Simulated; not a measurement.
Set up this calculation, as the native input.

- Task: single point
- Functional: PBE
- Potentials or basis: built-in PAW
- Cutoff: 420 eV (not typed: the program's choice for these potentials)
- k mesh: 12 × 12 × 12
- Occupations: fermi-dirac, width 0.05 eV
- Spin: no spin polarisation

Crystal: Li2H2Pd.

```
Pd Li H
1.0
    -1.53943    1.53943    5.11877
     1.53943   -1.53943    5.11877
     1.53943    1.53943   -5.11877
Pd Li H
1 2 2
Direct
  0.00000 0.00000 0.00000
  0.35483 0.35483 0.00000
  0.64517 0.64517 0.00000
  0.16334 0.16334 0.00000
  0.83666 0.83666 0.00000
```

The cell comes from a database or a generator and needn't be the stable form of this composition.

The input as run:

input.yaml

```yaml
crystal:
  lattice:
    - [-1.53942953, 1.53942953, 5.11877305]
    - [1.53942953, -1.53942953, 5.11877305]
    - [1.53942953, 1.53942953, -5.11877305]
  atoms:
    - { symbol: Pd, position: [0.0, 0.0, 0.0] }
    - { symbol: Li, position: [0.35482945, 0.35482945, 0.0] }
    - { symbol: Li, position: [0.64517055, 0.64517055, 0.0] }
    - { symbol: H, position: [0.16333872, 0.16333872, 0.0] }
    - { symbol: H, position: [0.83666128, 0.83666128, 0.0] }
hamiltonian:
  xc: pbe
  pseudopotentials: { kind: paw }
kpoints:
  mp_grid: { grid: [12, 12, 12] }
scf:
  occupations: { method: fermi_dirac, width: 0.05 }
output:
  forces: true
  stress: true
  eigenvalues: true
```

Potentials or basis: built-in PAW.

Command:

```console
$ dft run input.yaml --threads 2 --pin off --max-ram 5120MiB --backend cpu --events-out ev --progress --plain --runs-dir out
```

Results of the run:

| Item | Value |
| --- | --- |
| Pressure | 1.8 GPa |
| Largest force | 0.086 eV/Å |
| Band gap on the k mesh | none (metal or under the smearing width) |

Run time: 3.4 s on 2 threads of Arm Neoverse V1 (shared host), peak memory 0.4 GiB.
